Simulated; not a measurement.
## TiB2: the effect of functional

Crystal: TiB2.

```
CELL_PARAMETERS angstrom
3.02920 0.00000 0.00000
-1.51460 2.62336 0.00000
0.00000 0.00000 3.22840
ATOMIC_POSITIONS crystal
Ti 0.00000 0.00000 0.00000
B 0.66667 0.33333 0.50000
B 0.33333 0.66667 0.50000
```

Alike in all runs:

```yaml
Program: an electronic-structure code
Task: band structure
Potentials_or_basis: all-electron LAPW, scalar-relativistic
Basis_error_allowed: 0.002 eV/atom
k_mesh: 10 × 10 × 8
Occupations: fermi-dirac, width 0.05 eV
Spin: no spin polarisation
```

**Question.** One run gave: pressure -1.2 GPa. Which functional did it use?
A. PBEsol
B. LDA
C. r2SCAN

**Answer.** C.

```csv
functional,cutoff,pressure (GPa)
PBEsol,282 eV (chosen from the basis error),-5.1
LDA,285 eV (chosen from the basis error),-11.2
r2SCAN,281 eV (chosen from the basis error),-1.2
```

Runs at the PBE level aren't shown here.

Wall times with 3 atoms in the input: PBEsol band structure, 4.3 s; LDA band structure, 4.3 s; r2SCAN band structure, 5.2 s. They ran on 2 threads of Arm Neoverse V2. Each time covers all that its run computed. The hosts were shared with other jobs. The program was a development build.
